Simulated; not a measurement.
A plane-wave DFT run (scalar-relativistic PAW potentials unless the input names others): input and command.

```yaml
crystal:
  lattice:
    - [4.0973378521, 0.0, 0.0]
    - [-1.3736509405, 6.6925266673, 0.0]
    - [0.0, 0.0, 25.9258354292]
  atoms:
    - { symbol: P, position: [0.251037218, 0.6590754628, 0.2943668336] }
    - { symbol: Sn, position: [0.6749437808, 0.4567728278, 0.3306954292] }
    - { symbol: P, position: [0.1483422812, 0.1787189987, 0.3542183255] }
    - { symbol: Sn, position: [0.3584533626, 0.8605109868, 0.3822090041] }
    - { symbol: P, position: [0.8217851938, 0.640048468, 0.422285164] }
    - { symbol: Sn, position: [0.1237959871, 0.3243165876, 0.4487787268] }
    - { symbol: P, position: [0.5622230349, 0.1011602635, 0.4819537591] }
    - { symbol: Sn, position: [0.8222628492, 0.7834463139, 0.5200561888] }
    - { symbol: P, position: [0.2664908073, 0.5604520693, 0.5526660335] }
    - { symbol: Sn, position: [0.5384524333, 0.2317785759, 0.5789175921] }
    - { symbol: P, position: [0.9750109861, 1.0113740584, 0.6122157326] }
    - { symbol: Sn, position: [0.2770582957, 0.7029363821, 0.6485433627] }
    - { symbol: P, position: [0.6908457916, 0.4194161113, 0.6682847489] }
    - { symbol: Sn, position: [1.1000372766, 0.1888811645, 0.704809099] }
basis:
  ecutwfc: 420
kpoints:
  mp_grid: { grid: [9, 5, 1] }
hamiltonian:
  xc: pbe
scf:
  occupations: { method: gaussian, width: 0.1 }
  max_iter: 50
output:
  forces: true
  eigenvalues: true
efield:
  axis: 3
  dipole_correction: true
  ramp_width: 0.04
ENCUT: 0.3
```

```bash
dft run input.yaml --threads 1 --pin off --max-ram 3072MiB --backend cpu --events-out ev --progress --plain --runs-dir out
```

**Question.** What is wrong with this input?

**Answer.** The program refuses it, because of a keyword of another program (ENCUT: not typed → 0.3). Without that key it is accepted.

Abridged log:
```
Error: YAML parse error: error: line 37 column 1: unknown field `ENCUT`, expected one of crystal, accuracy, basis, kpoints, hamiltonian, magnetization, projection, total_charge, correlation, batch, efield, external_charges, scf, relax, neb, saddle, md, ramp, phonons, dielectric, real_time, elastic, magnetic_configurations, gw, evaluate, workflow, output, checkpoint, execution
  --> <input>:37:1
   |
35 |   dipole_correction: true
36 |   ramp_width: 0.04
37 | ENCUT: 0.3
   | ^ unknown field `ENCUT`, expected one of crystal, accuracy, basis, kpoints, hamiltonian, magnetization, projection, total_charge, correlation, batch, efield, external_charges, scf, relax, neb, saddle, md, ramp, phonons, dielectric, real_time, elastic, magnetic_configurations, gw, evaluate, workflow, output, checkpoint, execution
```